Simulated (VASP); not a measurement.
# CuO (Tenorite) (Cc) in VASP: further runs

One crystal, CuO (Tenorite), is run at these levels: LDA; tasks: equation of state.

All numbers are computed with VASP 6.6.1; they aren't measurements. Logs are shortened: lines on timing, memory, paths and dates and some standing lists are left out, and cuts for length are marked.

### Step 1. Starting point

Symmetry: C2/c, No. 15, monoclinic system. The conventional cell has a = 4.109 Å, b = 3.963 Å, c = 5.058 Å, α = 90.00°, β = 90.11°, γ = 90.00°. Cu (site symmetry -1) is surrounded by 4 O at 1.91 Å. Around O (site symmetry 2) lie 4 Cu at 1.91 Å.

### Step 2. Equation of state, LDA, 9.88 Å³/atom (a relaxed cell with its volume scaled by 0.96)

File INCAR:

```
ALGO     = Fast           # electronic algorithm
EDIFF    = 1E-6           # SCF threshold, eV
ENCUT    = 520            # plane-wave cutoff, eV
GGA      = CA             # functional
ISIF     = 2              # what is computed and relaxed
ISMEAR   = -1             # smearing method
KPAR     = 2            
LASPH    = True           # aspherical terms in the spheres
LCHARG   = False          # write CHGCAR
LREAL    = False          # projectors in reciprocal space
LWAVE    = False          # write WAVECAR
NELM     = 100            # most SCF steps
PREC     = Accurate       # precision mode
SIGMA    = 0.05           # smearing width, eV
```

File KPOINTS:

```
k-points
0
Gamma
  8 8 4
```

File POSCAR:

```
CuO                                     
1.0
    2.0206312177     -1.9548186479      0.1540129621
    2.0206312177      1.9548186479      0.1540129621
   -0.3888009647      0.0000000000      4.9749026793
  Cu              O             
     2     2
Direct
     0.4942448962874418    0.9941983652078136    0.5017758406714075
     0.9941983652078136    0.4942448962874418    0.0017758406714076
     0.4932965399770778    0.4952601985276630    0.7519241593285946
     0.4952601985276630    0.4932965399770778    0.2519241593285943
```

Potentials or basis: VASP PAW LDA potentials, release 64 (Cu, O).

Started as:

```
$ cat potpaw_LDA.64/Cu/POTCAR potpaw_LDA.64/O/POTCAR > POTCAR
$ mpirun -np 2 vasp_std > vasp.out
```

OUTCAR:

```text
EDIFF = 1E-6
   ENCUT = 520
   GGA = CA
   ISIF = 2
   ISMEAR = -1
   LASPH = True
   LREAL = False
   NELM = 100
   PREC = Accurate

 ion  position               nearest neighbor table
   1  0.494  0.994  0.502-   4 1.88   3 1.88   4 1.88   3 1.88
   2  0.994  0.494  0.002-   3 1.88   4 1.88   3 1.88   4 1.88
   3  0.493  0.495  0.752-   2 1.88   1 1.88   2 1.88   1 1.88
   4  0.495  0.493  0.252-   1 1.88   2 1.88   1 1.88   2 1.88

  LATTYP: Found a base centered monoclinic cell.
 ALAT       =     4.0529843377
 B/A-ratio  =     0.9646317306
 C/A-ratio  =     1.2312094038
 COS(beta)  =    -0.0019208080

  Lattice vectors:

 A1 = (   2.0206312177,  -1.9548186479,   0.1540129621)
 A2 = (   2.0206312177,   1.9548186479,   0.1540129621)
 A3 = (  -0.3888009647,   0.0000000000,   4.9749026793)

Analysis of symmetry for initial positions (statically):
=====================================================================
 Subroutine PRICEL returns:
 Original cell was already a primitive cell.

 Routine SETGRP: Setting up the symmetry group for a
 base centered monoclinic supercell.

 Subroutine GETGRP returns: Found  2 space group operations
 (whereof  1 operations were pure point group operations)
 out of a pool of  4 trial point group operations.

The static configuration has the point symmetry C_1 .
 The point group associated with its full space group is C_1h.

Analysis of symmetry for dynamics (positions and initial velocities):
=====================================================================
 Subroutine PRICEL returns:
 Original cell was already a primitive cell.

 Routine SETGRP: Setting up the symmetry group for a
 base centered monoclinic supercell.

 Subroutine GETGRP returns: Found  2 space group operations
 (whereof  1 operations were pure point group operations)
 out of a pool of  4 trial point group operations.

The dynamic configuration has the point symmetry C_1 .
 The point group associated with its full space group is C_1h.

 Subroutine INISYM returns: Found  2 space group operations
 (whereof  1 operations are pure point group operations),
 and found     1 'primitive' translations

----------------------------------------------------------------------------------------

[... 94 lines left out ...]
   ENCUT  =  520.0 eV  38.22 Ry    6.18 a.u.   5.24  5.24  9.28*2*pi/ulx,y,z
   NELM   =    100;   NELMIN=  2; NELMDL= -5     # of ELM steps
   EDIFF  = 0.1E-05   stopping-criterion for ELM
   LREAL  =      F    real-space projection
   EDIFFG = 0.1E-04   stopping-criterion for IOM
   NSW    =      0    number of steps for IOM
   IBRION =     -1    ionic relax: 0-MD 1-quasi-New 2-CG
   NFREE  =      0    steps in history (QN), initial steepest desc. (CG)
   ISIF   =      2    stress and relaxation
   ISYM   =      2    0-nonsym 1-usesym 2-fastsym
   POTIM  = 0.5000    time-step for ionic-motion
   TEBEG  =    0.0;   TEEND  =   0.0 temperature during run
   PSTRESS=    0.0 pullay stress
   NELECT =      34.0000    total number of electrons
   NUPDOWN=      -1.0000    fix difference up-down
   EMIN   =  10.00;   EMAX   =-10.00  energy-range for DOS
   EFERMI =   0.00;   METHOD = LEGACY
   ISMEAR =    -1;   SIGMA  =   0.05  broadening in eV -4-tet -1-fermi 0-gaus
   EFERMI_NEDOS =   21; number of points for ismear=-14 and -15
   IALGO  =     68    algorithm
   IMIX   =      4    mixing-type and parameters
     AMIX     =   0.40;   BMIX     =  1.00
     AMIX_MAG =   1.60;   BMIX_MAG =  1.00
  volume/ion in A,a.u.               =       9.88        66.70
  Fermi-wavevector in a.u.,A,eV,Ry     =   1.556821  2.941965 32.976322  2.423691
  Thomas-Fermi vector in A             =   2.660561
   LORBIT       =      0    0 simple, 1 ext, 2 COOP (PROOUT), +10 PAW based schemes
   GGA     = CA    functional components
   LHFCALC =     F    Hartree Fock is set to
   AEXX    =    0.0000 exact exchange contribution
   IVDW    =     0    specifies the selected vdW correction
   LEPSILON=     F    determine dielectric tensor
   LRPA    =     F    only Hartree local field effects (RPA)
 non-spin polarized calculation
 RMM-DIIS sequential band-by-band and
  energy-cutoff  :      520.00
  volume of cell :       39.54
 maximum number of plane-waves:      1080
 NGX is ok and might be reduce to    24
   NGX = 11   NGY = 11   NGZ = 19

 number of electron      34.0000002 magnetization

 Free energy of the ion-electron system (eV)
  ---------------------------------------------------
  ext. energy  EPLUGINS =         0.00000000
  ---------------------------------------------------
  free energy    TOTEN  =       -23.29455603 eV

  energy without entropy =      -23.27987025  energy(sigma->0) =      -23.28721314

 E-fermi :   6.1248     XC(G=0): -12.4878

 val. band max:        6.1057395486   @ k =  -0.2500   0.1250   0.5000
 cond. band min:       6.1265516011   @ k =  -0.1250  -0.1250   0.2500
 fundamental gap:      0.0208120525
 Fermi energy:         6.1247956196

 k-point     1 :       0.0000    0.0000    0.0000
  band No.  band energies     occupation
      1     -14.4721      2.00000
      2     -12.8022      2.00000
      3      -3.2390      2.00000
      4      -0.2296      2.00000
      5      -0.1457      2.00000
      6       1.6540      2.00000
[... 565 lines left out ...]
     20      11.6145      0.00000
     21      15.3750      0.00000

 [... further k-points ...]

------------------------ aborting loop because EDIFF is reached ----------------------------------------

  FORCE on cell =-STRESS in cart. coord.  units (eV):
  Direction    XX          YY          ZZ          XY          YZ          ZX
  --------------------------------------------------------------------------------------
  -------------------------------------------------------------------------------------
  Total        1.9826553      1.9801691      2.8284415      0.0000000      0.0000000     -0.0941833
  in kB       80.3471273     80.2463745    114.6226195      0.0000000      0.0000000     -3.8167800
  external PRESSURE =      91.7387071 kB  Pullay stress =       0.0000000 kB

 VOLUME and BASIS-vectors are now :
 -----------------------------------------------------------------------------
  energy-cutoff  :      520.00
  volume of cell :       39.54
      direct lattice vectors                 reciprocal lattice vectors
     2.020631218 -1.954818648  0.154012962     0.245982163 -0.255778203  0.019224115
     2.020631218  1.954818648  0.154012962     0.245982163  0.255778203  0.019224115
    -0.388800965  0.000000000  4.974902679    -0.015230224  0.000000000  0.199818678

 POSITION                                       TOTAL-FORCE (eV/Angst)
 -----------------------------------------------------------------------------------
      2.81250      0.97732      2.72553         0.002669      0.003109      0.012357
      3.00690     -0.97732      0.23807         0.002669     -0.003109      0.012357
      1.70516      0.00384      3.89300        -0.002669     -0.010822     -0.012357
      1.89956     -0.00384      1.40555        -0.002669      0.010822     -0.012357
 -----------------------------------------------------------------------------------
    total drift:                                0.001275      0.000000     -0.000726

  FREE ENERGIE OF THE ION-ELECTRON SYSTEM (eV)
  ---------------------------------------------------
  free  energy   TOTEN  =       -23.2945560323 eV

  energy  without entropy=      -23.2798702513  energy(sigma->0) =      -23.28721314
```

OSZICAR:

```text
N       E                     dE             d eps       ncg     rms          rms(c)
DAV:   1     0.307263724391E+03    0.30726E+03   -0.16947E+04  3404   0.265E+03
DAV:   2     0.149122152925E+02   -0.29235E+03   -0.27642E+03  3356   0.446E+02
DAV:   3    -0.276632513717E+02   -0.42575E+02   -0.40591E+02  4431   0.195E+02
DAV:   4    -0.294287519460E+02   -0.17655E+01   -0.17477E+01  4522   0.402E+01
DAV:   5    -0.294548491829E+02   -0.26097E-01   -0.26090E-01  4432   0.453E+00    0.177E+01
RMM:   6    -0.259510613312E+02    0.35038E+01   -0.46862E+01  3724   0.111E+02    0.119E+01
RMM:   7    -0.233218276940E+02    0.26292E+01   -0.15862E+01  3745   0.614E+01    0.276E+00
RMM:   8    -0.233516717895E+02   -0.29844E-01   -0.11184E+00  4228   0.647E+00    0.205E+00
RMM:   9    -0.234056123574E+02   -0.53941E-01   -0.71637E-01  4323   0.714E+00    0.226E+00
RMM:  10    -0.232926550808E+02    0.11296E+00   -0.28652E-01  3949   0.552E+00    0.393E-01
RMM:  11    -0.232951775379E+02   -0.25225E-02   -0.59587E-02  4455   0.248E+00    0.186E-01
RMM:  12    -0.232945436498E+02    0.63389E-03   -0.60737E-03  4625   0.604E-01    0.428E-02
RMM:  13    -0.232945748187E+02   -0.31169E-04   -0.73577E-04  4208   0.295E-01    0.415E-02
RMM:  14    -0.232945515587E+02    0.23260E-04   -0.20304E-04  4056   0.173E-01    0.761E-03
RMM:  15    -0.232945564649E+02   -0.49062E-05   -0.59029E-05  4287   0.618E-02    0.488E-03
RMM:  16    -0.232945560323E+02    0.43260E-06   -0.28035E-06  2527   0.187E-02
   1 F= -.23294556E+02 E0= -.23287213E+02  d E =-.146858E-01
```

Wall time 20 s (2 MPI ranks of AMD EPYC 9R45 (Zen 5), shared host); peak memory 0.15 GiB.

What came out:

```
Free energy            : -23.2946 eV
Pressure               : 9.2 GPa
Largest force          : 0.017 eV/Å
Band gap on the k mesh : none (metal or under the smearing width)
```

Caveat: the run has no spin polarisation; semilocal functionals often make such compounds metallic where correlation or magnetic order opens a gap, which also shifts bond lengths.

### Step 3. Equation of state, LDA, 10.09 Å³/atom (a relaxed cell with its volume scaled by 0.98)

INCAR is that of step 2.

KPOINTS is that of step 2.

Changes to POSCAR since step 2:

```diff
@@ -2,5 +2,5 @@
 1.0
-    2.0206312177     -1.9548186479      0.1540129621
-    2.0206312177      1.9548186479      0.1540129621
-   -0.3888009647      0.0000000000      4.9749026793
+    2.0345670458     -1.9683005818      0.1550751540
+    2.0345670458      1.9683005818      0.1550751540
+   -0.3914824354      0.0000000000      5.0092134372
   Cu              O
```

Potentials or basis: VASP PAW LDA potentials, release 64 (Cu, O).

Started as:

```
$ cat potpaw_LDA.64/Cu/POTCAR potpaw_LDA.64/O/POTCAR > POTCAR
$ mpirun -np 2 vasp_std > vasp.out
```

Run time: 21 s. Hardware: 2 MPI ranks of AMD EPYC 9R45 (Zen 5), shared host; peak memory 0.15 GiB.

Results (log left out):

| Property | Result |
| --- | --- |
| Free energy | -23.3299 eV |
| Pressure | 4.5 GPa |
| Largest force | 0.016 eV/Å |
| Band gap on the k mesh | none (metal or under the smearing width) |

Caveat: the run has no spin polarisation; semilocal functionals often make such compounds metallic where correlation or magnetic order opens a gap, which also shifts bond lengths.

### Step 4. Equation of state, LDA, 10.30 Å³/atom

INCAR is that of step 3.

KPOINTS is that of step 3.

Changes to POSCAR since step 3:

```diff
@@ -2,5 +2,5 @@
 1.0
-    2.0345670458     -1.9683005818      0.1550751540
-    2.0345670458      1.9683005818      0.1550751540
-   -0.3914824354      0.0000000000      5.0092134372
+    2.0483145375     -1.9816003135      0.1561229909
+    2.0483145375      1.9816003135      0.1561229909
+   -0.3941276673      0.0000000000      5.0430605007
   Cu              O
```

Started as:

```
$ cat potpaw_LDA.64/Cu/POTCAR potpaw_LDA.64/O/POTCAR > POTCAR
$ mpirun -np 2 vasp_std > vasp.out
```

It took 21 s on 2 MPI ranks of AMD EPYC 9R45 (Zen 5), shared host; peak memory 0.15 GiB.

The run converged. Its results:

- Free energy: -23.3427 eV
- Pressure: 0.4 GPa
- Largest force: 0.016 eV/Å
- Band gap on the k mesh: none (metal or under the smearing width)

Caveat: the run has no spin polarisation; semilocal functionals often make such compounds metallic where correlation or magnetic order opens a gap, which also shifts bond lengths.

### Step 5. Equation of state, LDA, 10.50 Å³/atom (a relaxed cell with its volume scaled by 1.02)

INCAR is that of step 4.

KPOINTS is that of step 4.

Changes to POSCAR since step 4:

```diff
@@ -2,5 +2,5 @@
 1.0
-    2.0483145375     -1.9816003135      0.1561229909
-    2.0483145375      1.9816003135      0.1561229909
-   -0.3941276673      0.0000000000      5.0430605007
+    2.0618799298     -1.9947238768      0.1571569481
+    2.0618799298      1.9947238768      0.1571569481
+   -0.3967378603      0.0000000000      5.0764592256
   Cu              O
```

Started as:

```
$ cat potpaw_LDA.64/Cu/POTCAR potpaw_LDA.64/O/POTCAR > POTCAR
$ mpirun -np 2 vasp_std > vasp.out
```

It took 21 s on 2 MPI ranks of AMD EPYC 9R45 (Zen 5), shared host; peak memory 0.15 GiB.

It converged, with:

| Item | Value |
| --- | --- |
| Free energy | -23.3354 eV |
| Pressure | -3.4 GPa |
| Largest force | 0.016 eV/Å |
| Band gap on the k mesh | none (metal or under the smearing width) |

Caveat: the run has no spin polarisation; semilocal functionals often make such compounds metallic where correlation or magnetic order opens a gap, which also shifts bond lengths.

### Step 6. Equation of state, LDA, 10.71 Å³/atom (a relaxed cell with its volume scaled by 1.04)

INCAR is that of step 5.

KPOINTS is that of step 5.

Changes to POSCAR since step 5:

```diff
@@ -2,5 +2,5 @@
 1.0
-    2.0618799298     -1.9947238768      0.1571569481
-    2.0618799298      1.9947238768      0.1571569481
-   -0.3967378603      0.0000000000      5.0764592256
+    2.0752691356     -2.0076769922      0.1581774764
+    2.0752691356      2.0076769922      0.1581774764
+   -0.3993141524      0.0000000000      5.1094241703
   Cu              O
```

Potentials or basis: VASP PAW LDA potentials, release 64 (Cu, O).

Started as:

```
$ cat potpaw_LDA.64/Cu/POTCAR potpaw_LDA.64/O/POTCAR > POTCAR
$ mpirun -np 2 vasp_std > vasp.out
```

Run time: 21 s. Hardware: 2 MPI ranks of AMD EPYC 9R45 (Zen 5), shared host; peak memory 0.15 GiB.

It converged, with:

* Free energy: -23.3101 eV
* Pressure: -6.7 GPa
* Largest force: 0.015 eV/Å
* Band gap on the k mesh: none (metal or under the smearing width)

Caveat: the run has no spin polarisation; semilocal functionals often make such compounds metallic where correlation or magnetic order opens a gap, which also shifts bond lengths.

### Step 7. Equation of state, LDA

This step only gathers the single runs of the series.

Results:

```yaml
Equilibrium_volume: 10.32 Å³/atom
Bulk_modulus_at_fixed_shape_and_positions: 193 GPa
Pressure_derivative_of_the_bulk_modulus: "4.8 (rough: it moves with the points fitted)"
```

Energy against volume, from the lowest point:
| volume (Å³/atom) | energy (meV/atom) |
| --- | --- |
| 9.884 | 12.04 |
| 10.090 | 3.20 |
| 10.296 | 0.00 |
| 10.502 | 1.83 |
| 10.708 | 8.15 |

Caveat: the cell was scaled at fixed shape and fractional positions, which overstates the stiffness of a crystal with free parameters, most of all of layers and chains; the run has no spin polarisation.
